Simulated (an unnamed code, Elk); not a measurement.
# Deep levels in LuHg

```
Lu Hg
1.0
     3.61003    0.00000    0.00000
     0.00000    3.61003    0.00000
     0.00000    0.00000    3.61003
Lu Hg
1 1
Direct
  0.50000 0.50000 0.50000
  0.00000 0.00000 0.00000
```

Atoms are numbered in the order listed.

Conventional cell: a = 3.610 Å, b = 3.610 Å, c = 3.610 Å, α = 90.00°, β = 90.00°, γ = 90.00°. Around Lu (atom 1) lie 8 Hg at 3.13 Å. Hg (atom 2) is surrounded by 8 Lu at 3.13 Å.

The cell is the one relaxed in the Materials Project (mp-2522), not relaxed further here; entries there can be hypothetical.

Computed with Elk 11.2.3 with local patches, DFT, PBE, all-electron APW+lo, Dirac cores, scalar-relativistic bands.

The runs use a Γ-centred 9×9×9 k mesh, Fermi–Dirac smearing of 0.0544 eV, R·Kmax = 8 on the mean sphere radius, lmax = 10, no spin polarisation; the unnamed code's LAPW agrees with Elk's plain run of this crystal in finding no gap (where the two part, Elk's levels and gaps are left out).

Levels are Kohn–Sham eigenvalues in eV below the Fermi level. Cores are solved by the Dirac equation on point nuclei, without Breit or QED terms; the bands are scalar-relativistic. These are initial-state values: measured binding energies are usually larger (except deep s levels of the heaviest atoms), while splittings and shifts carry over better.

Lu1 (sphere radius 2.73 bohr, 69.03 e inside): 1s 63161.4, 2s 10741.7, 2p1/2 10251.2, 2p3/2 9133.6, 3s 2431.2, 3p1/2 2214.5, 3p3/2 1976.14, 3d3/2 1608.87, 3d5/2 1556.83, 4s 480.83, 4p1/2 392.63, 4p3/2 338.39, 4d3/2 193.52, 4d5/2 183.62

Problem. List the core levels of Hg2.

Solution. 1s 83047.5, 2s 14705.0, 2p1/2 14105.9, 2p3/2 12157.7, 3s 3487.7, 3p1/2 3218.5, 3p3/2 2787.0, 3d3/2 2342.5, 3d5/2 2250.0, 4s 765.34, 4p1/2 650.00, 4p3/2 545.79, 4d3/2 357.61, 4d5/2 338.18, 4f5/2 96.03, 4f7/2 91.83, 5s 115.69.

Problem. What are the spin–orbit splittings of the core shells of Hg2?

Solution. 2p 1948.2 eV, 3p 431.5 eV, 3d 92.5 eV, 4p 104.2 eV, 4d 19.4 eV, 4f 4.2 eV.

Wall times with 2 atoms in the input: unnamed code, 43 s, on one thread (processor not recorded). The unnamed code was a development build.
